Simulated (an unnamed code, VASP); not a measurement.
# RbCl in VASP and in the unnamed code

File INCAR:

```
ALGO = Fast
EDIFF = 1E-6
ENCUT = 520
GGA = PS
ISIF = 2
ISMEAR = 0
LASPH = True
LCHARG = False
LREAL = False
LWAVE = False
NBANDS = 15
NELM = 100
PREC = Accurate
SIGMA = 0.01
```

Contents of KPOINTS:

```
k-points
0
Gamma
  3 3 3
```

File POSCAR:

```
RbCl
1.0
    3.9359705100      0.0000000000      0.0000000000
    0.0000000000      3.9359705100      0.0000000000
    0.0000000000      0.0000000000      3.9359705100
Rb Cl
1 1
Direct
    0.0000000000      0.0000000000      0.0000000000
    0.5000000000      0.5000000000      0.5000000000
```

Input for the unnamed code:

```yaml
crystal:
  lattice:
    - [3.93597051, 0.0, 0.0]
    - [0.0, 3.93597051, 0.0]
    - [0.0, 0.0, 3.93597051]
  atoms:
    - { symbol: Rb, position: [0.0, 0.0, 0.0] }
    - { symbol: Cl, position: [0.5, 0.5, 0.5] }
basis:
  ecutwfc: 489.804952427784
  xc_grid: 2
kpoints:
  mp_grid:
    grid: [3, 3, 3]
    shift: [0.0, 0.0, 0.0]
hamiltonian:
  xc: pbesol
scf:
  n_extra_bands: 2
  lower_state_search: standard
  mixing:
    algorithm: anderson
  occupations:
    method: fixed
output:
  eigenvalues: true
```

Measurements of this composition are mostly on another form, of space group No. 225.

Alike in both runs: task single point; functional PBEsol; k mesh 3 × 3 × 3; no spin polarisation.

```csv
,VASP,unnamed code
version,VASP 6.6.1,unnamed code
potentials or method,"VASP PAW PBE potentials, release 64 (Rb_sv, Cl)","plane waves, PAW"
plane-wave cutoff (eV),520,490
occupations,"gaussian, width 0.01 eV",fixed
valence electrons in the cell,16,16
```

|  | VASP | unnamed code | unnamed code less VASP |
| --- | --- | --- | --- |
| gap on the k mesh at the Fermi level (eV) | 4.85 | 4.85 | +0.001 |

Caveats: the k mesh is coarse (spacing up to 0.53 Å⁻¹), so the values aren't converged. As with any semilocal functional, this PBEsol gap is likely too small.
